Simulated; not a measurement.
# EuFe2P2 (I4/mmm): band structure with PBEsol

Aim: the band structure of EuFe2P2 with PBEsol.

Everything below comes from runs of the program. Logs are shortened: lines on timing, memory, paths and dates and some standing lists are left out, and cuts for length are marked.

## Step 1: Starting point

The structure is tetragonal, space group I4/mmm (No. 139). The conventional cell has a = 3.776 Å, b = 3.776 Å, c = 10.802 Å, α = 90.00°, β = 90.00°, γ = 90.00°. Eu (site symmetry 4/mmm) has 8 P at 3.13 Å and 8 Fe at 3.30 Å as nearest neighbours. Fe (site symmetry -4m2) has 4 P at 2.17 Å as nearest neighbours. Around P (site symmetry 4mm) lie 4 Fe at 2.17 Å.

The cell is a database's computed one.

## Step 2: Band structure, PBEsol, collinear spin, ferromagnetic start

input.yaml

```yaml
crystal:
  lattice:
    - [-1.8879861626, 1.8879861626, 5.4011464988]
    - [1.8879861626, -1.8879861626, 5.4011464988]
    - [1.8879861626, 1.8879861626, -5.4011464988]
  atoms:
    - { symbol: Eu, position: [0.0, 0.0, 0.0], spin: 7.0 }
    - { symbol: Fe, position: [0.25, 0.75, 0.5], spin: 3.0 }
    - { symbol: Fe, position: [0.75, 0.25, 0.5], spin: 3.0 }
    - { symbol: P, position: [0.34930883, 0.34930883, 0.0] }
    - { symbol: P, position: [0.65069117, 0.65069117, 0.0] }
hamiltonian:
  xc: pbesol
  pseudopotentials: { kind: paw }
magnetization:
  spin_polarized: true
kpoints:
  mp_grid: { grid: [10, 10, 10] }
  band_path:
    path:
      - [[0.0, 0.0, 0.0], [0.0, 0.0, 0.5], [-0.0610935982, 0.0610935982, 0.5], [-0.2805467991, 0.2805467991, 0.2805467991], [0.0, 0.0, 0.0], [0.5, 0.5, -0.5], [0.2805467991, 0.7194532009, -0.2805467991], [0.0, 0.5, 0.0], [0.25, 0.25, 0.25], [0.5, 0.5, -0.0610935982], [0.5, 0.5, -0.5]]
      - [[0.0, 0.0, 0.5], [0.25, 0.25, 0.25]]
    npoints: 14
scf:
  occupations: { method: fermi_dirac, width: 0.05 }
  n_extra_bands: 12
output:
  forces: true
  stress: true
  eigenvalues: true
  fatbands: true
```

Potentials or basis: built-in PAW.

On the command line:

```
> dft run input.yaml --threads 2 --pin off --max-ram 5632MiB --backend cpu --events-out ev --progress --plain --runs-dir out
```

Log:

```text
Warning: the band count 42 (scf.n_extra_bands) hosts the net moment |M| = 13.0000 μB (N_el = 59) but caps the reachable moment at 2·n_bands − N_el = 25.0000 μB, below the 44 bands that the automatic rule leaves for it — a moment growing past the seed, or the majority channel's smearing tail, pins there with fewer empty majority states than that count leaves; raise or omit scf.n_extra_bands unless the cap is intended
Warning: RAYON_NUM_THREADS=2 ignored (pool sized by the plan → 2); use --threads N
basis.fft_grid_basis auto: the FFT boxes are laid along the combinations [[1, 0, 1], [0, 1, 1], [0, 0, 1]] of the cell's own vectors, 3.776, 3.776 and 6.025 Å long. The dense box has 27×27×45 points. Along the cell's own vectors, as sized, it would have 45×45×45, 2.78 times as many. Of the 16 symmetry operations that the crystal satisfies within crystal.symmetry.tolerance (time reversal apart; of a slab, those that keep its plane) the dense box along the cell's own vectors carries 16, and the one as laid loses 12 of those. basis.fft_grid_basis: typed keeps the cell's own vectors: state it where this run's energies or levels are differenced outside the engine with another run's, or held beside a run that keeps those vectors.
Eu: projections on atomic orbitals take those of the free atom [Kr 4d10] 4f7 5s2 5p6 5d0 6s2, of charge +0.00 (hamiltonian.pseudopotentials.projection_atoms); the dataset's partial waves leave at most 1.0e-3 of an orbital's norm unspanned inside its sphere
scf.n_extra_bands = 12 over 30 filled bands (N_el = 59.0): the run solves 42 bands
Engine: dft, aarch64-unknown-linux-gnu
Pseudopotentials: kind: paw
Pseudopotential: Eu, paw, valence charge 17, recommended cutoff 420 eV (normal), Eu.paw
Pseudopotential: Fe, paw, valence charge 16, recommended cutoff 420 eV (normal), Fe.paw
Pseudopotential: P, paw, valence charge 5, recommended cutoff 420 eV (normal), P.paw
Functional definition: PBEsol
  exchange = pbesol_x
  correlation = pbesol_c
Crystal: 5 atoms, lattice volume = 77.009 Å³
Basis set: ecut = 420 eV, 1487 PW (Γ), FFT grids on a1+a3, a2+a3, a3, exchange–correlation on 54×54×90 points (8 copies of the dense FFT grid, shifted against one another)
Bands: 42, of which v1, the nominal top of the filled ones, is band 30 counted from 1 (29 counted from 0)
Symmetry: 16 space group operations
Space group: I4/mmm (ITA 139), of the structure as read, at distance tolerance 4.3e-5 Å
Magnetic group: BNS 139.531 (UNI 1191), of the structure as read, at distance tolerance 4.3e-5 Å
k-points: 102 of 1000
Non-local potential: Eu, projectors of the file, l = 0: 3, l = 1: 2, l = 2: 2, l = 3: 3
Non-local potential: Fe, projectors of the file, l = 0: 3, l = 1: 2, l = 2: 3, l = 3: 1
Non-local potential: P, projectors of the file, l = 0: 2, l = 1: 2, l = 2: 2
PAW form: soft (Blöchl's): semilocal exchange-correlation on the pseudo side does not see the compensation charge
PAW frozen core: Eu, regenerated for the run's functional, and the local potential with it (the file was generated under x = pbe(κ = 0.804, μ = 0.2195149727645171), c = pbe(β = 0.06672455060314922))
PAW frozen core: Fe, regenerated for the run's functional, and the local potential with it (the file was generated under x = pbe(κ = 0.804, μ = 0.2195149727645171), c = pbe(β = 0.06672455060314922))
PAW frozen core: P, regenerated for the run's functional, and the local potential with it (the file was generated under x = pbe(κ = 0.804, μ = 0.2195149727645171), c = pbe(β = 0.06672455060314922))
PAW one-centre angular grid: Eu, 590 points (default); XC on 64 Gauss nodes
PAW one-centre angular grid: Fe, 590 points (default); XC on 64 Gauss nodes
PAW one-centre angular grid: P, 110 points (default); XC on 64 Gauss nodes
Initial density: superposition of atomic densities (chi_scale 0.1, normalization cell)
Starting moments: Σ|m| = 13 μB on 3 of 5 sites
Initial wavefunctions: pseudopotential atomic-orbital guess
Functional: x = pbesol(κ = 0.804, μ = 0.12345679012345678), c = pbesol(β = 0.046)
SCF iter   1: F=—  HF=-19047.015664 eV  |F-HF|=—  |Δ(HF+E_count)|=         —  Δρ=1.86e-1 (↑1.86e-1 ↓1.16e-1)  dr2=3.95e0  dr2_m=1.56e1  M=7.435 μB ∫|m|=7.859 μB  β_m=0.30  ethr=3.10e-3  ⟨swp⟩=7.0  Hψ=35220  notcnv=0
Mixer restart at iter 1: flushing history
preconditioner: auto → Kerker (q_TF=auto, 2.610 Å⁻¹)  [metal: Δε(μ)=0.001 eV  Ē_g=9.314 eV  σ=0.050 eV  W_gap=0.01  n_scr=24 (ndim 8)  ℏωp=27.1 eV  f_vac=0.000  D(μ)=6.29/eV (n_scr^D=78)]
spin=Collinear: Kerker preconditioning applied to the charge; magnetization (m = ρ↑ − ρ↓) channel mixes plain (no charge-response kernel on spin).
SCF iter   2: F=—  HF=-19044.924594 eV  |F-HF|=—  |Δ(HF+E_count)|=    2.09e0  Δρ=1.17e-1 (↑1.15e-1 ↓1.17e-1)  dr2=1.82e0  dr2_m=9.30e0  M=7.115 μB ∫|m|=7.492 μB  β_m=0.65  ethr=3.10e-3  ⟨swp⟩=2.4  Hψ=15542  notcnv=0  defer=391
SCF iter   3: F=—  HF=-19048.455821 eV  |F-HF|=—  |Δ(HF+E_count)|=    3.53e0  Δρ=6.59e-2 (↑6.59e-2 ↓1.76e-2)  dr2=2.23e0  dr2_m=7.47e-1  M=6.762 μB ∫|m|=7.001 μB  β_m=0.65  ethr=3.08e-3  ⟨swp⟩=4.0  Hψ=20070  notcnv=0  defer=395
SCF iter   4: F=—  HF=-19047.401846 eV  |F-HF|=—  |Δ(HF+E_count)|=    1.05e0  Δρ=1.47e-2 (↑1.47e-2 ↓1.15e-2)  dr2=1.14e0  dr2_m=6.65e-3  M=6.650 μB ∫|m|=6.847 μB  β_m=0.69  ethr=3.08e-3  ⟨swp⟩=3.0  Hψ=19379  notcnv=0  defer=436
SCF iter   5: F=—  HF=-19047.266996 eV  |F-HF|=—  |Δ(HF+E_count)|=   1.35e-1  Δρ=1.06e-2 (↑1.06e-2 ↓4.22e-3)  dr2=1.14e-1  dr2_m=1.03e-2  M=6.733 μB ∫|m|=6.948 μB  β_m=0.85  ethr=1.93e-3  ⟨swp⟩=2.5  Hψ=12889  notcnv=0  defer=435
SCF iter   6: F=—  HF=-19047.308666 eV  |F-HF|=—  |Δ(HF+E_count)|=   4.17e-2  Δρ=8.28e-3 (↑8.28e-3 ↓3.73e-3)  dr2=8.95e-2  dr2_m=7.42e-3  M=6.769 μB ∫|m|=7.045 μB  β_m=0.77  ethr=1.94e-4  ⟨swp⟩=2.8  Hψ=15073  notcnv=0  defer=436
SCF iter   7: F=—  HF=-19047.323089 eV  |F-HF|=—  |Δ(HF+E_count)|=   1.44e-2  Δρ=2.34e-3 (↑2.07e-3 ↓2.34e-3)  dr2=1.73e-2  dr2_m=1.05e-3  M=6.765 μB ∫|m|=7.064 μB  β_m=0.88  ethr=1.52e-4  ⟨swp⟩=2.9  Hψ=15871  notcnv=0  defer=436
SCF iter   8: F=—  HF=-19047.327656 eV  |F-HF|=—  |Δ(HF+E_count)|=   4.57e-3  Δρ=1.78e-3 (↑1.78e-3 ↓8.37e-4)  dr2=4.66e-3  dr2_m=3.99e-4  M=6.775 μB ∫|m|=7.064 μB  β_m=0.94  ethr=2.93e-5  ⟨swp⟩=2.2  Hψ=13944  notcnv=0  defer=437
SCF iter   9: F=—  HF=-19047.328743 eV  |F-HF|=—  |Δ(HF+E_count)|=   1.09e-3  Δρ=3.00e-4 (↑2.46e-4 ↓3.00e-4)  dr2=1.60e-4  dr2_m=3.24e-6  M=6.779 μB ∫|m|=7.070 μB  β_m=0.97  ethr=7.90e-6  ⟨swp⟩=2.1  Hψ=15062  notcnv=0  defer=440
SCF iter  10: F=—  HF=-19047.328768 eV  |F-HF|=—  |Δ(HF+E_count)|=   2.57e-5  Δρ=8.78e-5 (↑8.65e-5 ↓8.78e-5)  dr2=3.17e-5  dr2_m=1.57e-7  M=6.778 μB ∫|m|=7.067 μB  β_m=0.99  ethr=2.71e-7  ⟨swp⟩=2.0  Hψ=11548  notcnv=0  defer=440
SCF iter  11: F=—  HF=-19047.331505 eV  |F-HF|=—  |Δ(HF+E_count)|=   2.74e-3  Δρ=4.63e-5 (↑4.63e-5 ↓3.78e-5)  dr2=6.86e-6  dr2_m=8.06e-8  M=6.777 μB ∫|m|=7.067 μB  β_m=0.99  ethr=5.37e-8  ⟨swp⟩=1.6  Hψ=9022  notcnv=0  defer=440
SCF iter  12: F=—  HF=-19047.331505 eV  |F-HF|=—  |Δ(HF+E_count)|=   2.59e-7  Δρ=2.37e-5 (↑2.37e-5 ↓1.04e-5)  dr2=8.76e-7  dr2_m=7.45e-8  M=6.778 μB ∫|m|=7.067 μB  β_m=0.99  ethr=1.16e-8  ⟨swp⟩=2.1  Hψ=10715  notcnv=0  defer=440
SCF iter  13: F=—  HF=-19047.331506 eV  |F-HF|=—  |Δ(HF+E_count)|=   2.98e-7  Δρ=5.30e-6 (↑5.30e-6 ↓2.89e-6)  dr2=3.48e-8  dr2_m=3.18e-9  M=6.778 μB ∫|m|=7.067 μB  β_m=1.00  ethr=1.48e-9  ⟨swp⟩=2.0  Hψ=13141  notcnv=0  defer=440
SCF iter  14: F=-19047.331506 eV  HF=-19047.331506 eV  |F-HF|=1.96e-8  |Δ(HF+E_count)|=   4.30e-9  Δρ=3.19e-6 (↑3.19e-6 ↓2.44e-6)  dr2=1.94e-8  dr2_m=1.07e-9  M=6.778 μB ∫|m|=7.067 μB  ethr=5.90e-11  ⟨swp⟩=10.6  Hψ=39832  notcnv=0
SCF 1 converged in 14 iterations: F = -19047.331506 eV  dr2 = 1.94e-8
NSCF: frozen V_eff on 156 k-points
SCF converged after 14 iterations
Magnetization: 6.7775 μB (32.8888 up, 26.1112 down)
Absolute magnetization: 7.0669 μB (∫|ρ↑−ρ↓|, with the PAW one-centre terms)
Spin contamination: 0.1808 ħ² per cell (⟨S²⟩ above its minimum at these occupations)
Per-site moments (μB) at R_I (Å): [(6.666204220367085, 1.2899284229582406), (-0.042419763246818065, 0.8957342636502313), (-0.042419763246818246, 0.8957342636502313), (-0.019895864175205183, 0.8957342636502316), (-0.019895864175204624, 0.8957342636502313)]
Free energy (F): -19047.331506 eV
Harris-Foulkes:  -19047.331506 eV  (|F-HF|=1.96e-8)
Internal energy: -19047.303330 eV  (E = F + TS)
E sigma→0 (E₀):  -19047.317418 eV
Entropy (-TS):   -0.028176 eV (-5.635 meV/atom)
Fermi energy:    14.660491 eV
--- Per-component energies (eV) ---
  E_band       = -421.880189
  E_kinetic    = 1223.056786
  E_local      = -7796.036276  (includes V_loc(G=0)·N_el)
  E_nonlocal   = 962.070743
  E_hartree    = 3325.878253
  E_xc         = -543.224250
  E_vxc        = -641.122305  (∫ρ·V_xc dr)
  E_paw        = -10056.530940  (= ΣΔE_a)
  E_vpaw       = -821.591878  (= ΣTr[D̂ρ^β])
  E_aug_tail   = 0.001791  (compensation charges beyond the density's cutoff)
  E_ewald      = -6163.556862
  E_core_change = 1.037427  (= ΣΔE_core)
  E_smearing   = -0.028176  (= −TS)
  E_closure    = -0.000000  (closes the sum)
  Σ components = -19047.331506   (vs F -19047.331506, Δ=0.00e0)
--- Forces (eV/Å), atoms counted from 1 ---
  atom   1  Eu     0.00000000     0.00000000     0.00000000
  atom   2  Fe    -0.00000000     0.00000000     0.00000000
  atom   3  Fe    -0.00000000    -0.00000000     0.00000000
  atom   4  P      0.00000000    -0.00000000     0.36266935
  atom   5  P      0.00000000    -0.00000000    -0.36266935
  max |Σ_I F_I| component: 1.11e-16 eV/Å
--- Stress (GPa, compression-positive) ---
       -3.256171      -0.000000       0.000000
       -0.000000      -3.256171       0.000000
        0.000000       0.000000      -4.163964
  P = ⅓ Tr σ = -3.5588 GPa (-35.588 kbar)
--- Band table (eV; the first three rows and the last of 204) ---
  k-point 0 ↑: bands = ["-71.7898", "-71.7635", "-38.1767", "-38.1767", "-38.0495", "-38.0495", "-37.8657", "-37.8359", "-26.5157", "-5.2792", "-5.1494", "-5.1494", "1.7163", "4.2700", "8.4802", "10.4097", "10.5930", "10.5930", "11.2295", "11.2295", "11.5336", "13.4191", "13.7509", "14.0966", "14.1753", "14.1753", "14.2427", "14.2449", "14.3466", "14.3466", "14.3914", "14.3914", "14.5108", "14.5475", "15.2569", "17.6489", "17.6489", "18.1412", "19.0426", "19.1567", "19.3337", "19.7336"]
  k-point 1 ↑: bands = ["-71.7885", "-71.7647", "-38.1784", "-38.1634", "-38.0635", "-38.0483", "-37.8642", "-37.8373", "-26.5123", "-5.2671", "-5.1925", "-5.1803", "1.9078", "4.2438", "8.6905", "10.2734", "10.4963", "10.6374", "10.8121", "11.2987", "11.6608", "13.4334", "13.7276", "13.9897", "14.1258", "14.1834", "14.2134", "14.2268", "14.2512", "14.3354", "14.3527", "14.3700", "14.4923", "14.5854", "15.3499", "16.6005", "17.8686", "18.4402", "18.6178", "19.3505", "19.4340", "19.8500"]
  k-point 2 ↑: bands = ["-71.7853", "-71.7680", "-38.1829", "-38.1285", "-38.0999", "-38.0450", "-37.8603", "-37.8408", "-26.5032", "-5.2915", "-5.2603", "-5.2368", "2.4147", "4.2012", "9.0024", "9.8685", "9.9274", "10.7620", "10.7655", "11.3598", "11.8710", "13.3470", "13.5611", "13.7526", "13.7574", "14.0163", "14.1937", "14.2325", "14.2597", "14.3175", "14.3208", "14.3848", "14.4718", "14.7062", "15.4808", "15.7158", "17.9385", "18.4223", "18.5702", "18.6844", "19.6645", "19.6983"]
  k-point 101 ↓: bands = ["-71.8388", "-71.8125", "-38.2030", "-38.2030", "-38.0759", "-38.0759", "-37.9572", "-37.9276", "-23.5355", "-3.2091", "-2.8955", "-2.8955", "2.4602", "3.4758", "8.9495", "10.4703", "10.4703", "10.6093", "11.3486", "11.3486", "11.5263", "13.0313", "14.2726", "14.3611", "14.6883", "14.6883", "15.2296", "15.5573", "16.3329", "17.7375", "17.7375", "18.0926", "18.5520", "18.5520", "18.7800", "18.8159", "19.0381", "19.0381", "19.0418", "19.8463", "20.5240", "20.5240"]
```

Wall time 58 s (2 threads of Arm Neoverse V1, shared host); peak memory 0.76 GiB.

Results:

```yaml
Free_energy: -19047.3315 eV
Pressure: -3.6 GPa
Largest_force: 0.363 eV/Å
Band_gap_on_the_k_mesh: none (metal or under the smearing width)
Net_moment: 6.78 μB per cell
Absolute_moment: 7.07 μB per cell
Site_moments: Eu +6.67; Fe -0.04; P -0.02 μB
```

Forces on the atoms (eV/Å):
```
Eu   0.000  0.000  0.000
Fe   0.000  0.000  0.000
Fe   0.000  0.000  0.000
P    0.000  0.000  0.363
P    0.000  0.000 -0.363
```

Stress tensor (GPa, compression positive):
```
-3.26  0.00  0.00
 0.00 -3.26  0.00
 0.00  0.00 -4.16
```

Levels at the corners of the path, in eV from the Fermi level:
Spin up:
| point | band 29 | band 30 | band 31 | band 32 | band 33 | band 34 | band 35 | band 36 | band 37 | band 38 |
| --- | --- | --- | --- | --- | --- | --- | --- | --- | --- | --- |
| Γ | -0.31 | -0.31 | -0.27 | -0.27 | -0.15 | -0.11 | 0.60 | 2.99 | 2.99 | 3.48 |
| X | -0.46 | -0.45 | -0.35 | -0.34 | -0.30 | -0.26 | 0.12 | 0.89 | 0.91 | 4.08 |
| Y | -0.46 | -0.45 | -0.34 | -0.34 | -0.26 | -0.25 | 0.13 | 0.91 | 0.95 | 4.11 |
| S | -0.42 | -0.36 | -0.35 | -0.32 | 0.02 | 0.75 | 0.90 | 2.17 | 2.52 | 2.52 |
| Γ | -0.31 | -0.31 | -0.27 | -0.27 | -0.15 | -0.11 | 0.60 | 2.99 | 2.99 | 3.48 |
| Z | -0.40 | -0.39 | -0.36 | 0.26 | 0.26 | 0.60 | 1.13 | 1.20 | 2.87 | 2.87 |
| S1 | -0.42 | -0.36 | -0.35 | -0.32 | 0.02 | 0.75 | 0.90 | 2.17 | 2.52 | 2.52 |
| N | -0.43 | -0.35 | -0.35 | -0.31 | -0.17 | 0.82 | 0.95 | 1.83 | 2.51 | 3.28 |
| P | -0.45 | -0.45 | -0.33 | -0.32 | -0.32 | -0.30 | 0.12 | 0.90 | 0.90 | 4.43 |
| Y1 | -0.46 | -0.45 | -0.34 | -0.34 | -0.26 | -0.25 | 0.13 | 0.91 | 0.95 | 4.11 |
| Z | -0.40 | -0.39 | -0.36 | 0.26 | 0.26 | 0.60 | 1.13 | 1.20 | 2.87 | 2.87 |
| X | -0.46 | -0.45 | -0.35 | -0.34 | -0.30 | -0.26 | 0.12 | 0.89 | 0.91 | 4.08 |
| P | -0.45 | -0.45 | -0.33 | -0.32 | -0.32 | -0.30 | 0.12 | 0.90 | 0.90 | 4.43 |
Spin down:
| point | band 23 | band 24 | band 25 | band 26 | band 27 | band 28 | band 29 | band 30 |
| --- | --- | --- | --- | --- | --- | --- | --- | --- |
| Γ | -0.88 | -0.44 | -0.23 | -0.23 | 0.51 | 0.57 | 2.64 | 2.64 |
| X | -1.90 | -1.11 | -0.63 | -0.63 | -0.61 | -0.61 | 0.86 | 0.88 |
| Y | -1.88 | -1.14 | -0.64 | -0.56 | -0.52 | -0.51 | 0.88 | 0.92 |
| S | -1.46 | -1.41 | -1.31 | -0.25 | 0.64 | 1.09 | 2.33 | 2.35 |
| Γ | -0.88 | -0.44 | -0.23 | -0.23 | 0.51 | 0.57 | 2.64 | 2.64 |
| Z | -0.39 | -0.30 | 0.03 | 0.03 | 0.57 | 0.90 | 1.67 | 3.08 |
| S1 | -1.46 | -1.41 | -1.31 | -0.25 | 0.64 | 1.09 | 2.33 | 2.35 |
| N | -1.64 | -1.53 | -1.01 | -0.85 | 1.07 | 1.20 | 1.47 | 2.22 |
| P | -2.01 | -0.85 | -0.85 | -0.63 | -0.63 | -0.62 | 0.87 | 0.87 |
| Y1 | -1.88 | -1.14 | -0.64 | -0.56 | -0.52 | -0.51 | 0.88 | 0.92 |
| Z | -0.39 | -0.30 | 0.03 | 0.03 | 0.57 | 0.90 | 1.67 | 3.08 |
| X | -1.90 | -1.11 | -0.63 | -0.63 | -0.61 | -0.61 | 0.86 | 0.88 |
| P | -2.01 | -0.85 | -0.85 | -0.63 | -0.63 | -0.62 | 0.87 | 0.87 |

Caveat: spin-orbit coupling is left out, which moves the levels of the heavy elements; without U or exact exchange the f levels are misplaced, which can close gaps and shift moments and volumes; only a ferromagnetic start was run, and an antiferromagnetic order may lie lower in energy; the PAW data sets come from PBE, with cores solved anew for the run's functional, which leaves a small shift of forces and pressure. The state reached can hang on the start; a lower one may exist.

## Step 3: The reference run

An earlier run on the cell as given: functional PBEsol; potentials or basis built-in PAW; cutoff 420 eV (not typed: the program's choice for these potentials); k mesh 10 × 10 × 10; occupations fermi-dirac, width 0.05 eV; collinear spin, ferromagnetic start; starting moments [7.0, 3.0, 3.0, 0.0, 0.0] μB.

- Pressure: -3.6 GPa
- Largest force: 0.363 eV/Å
- Band gap on the k mesh: none (metal or under the smearing width)
- Net moment: 6.78 μB per cell
- Absolute moment: 7.07 μB per cell
- Site moments: Eu +6.67; Fe -0.04; P -0.02 μB
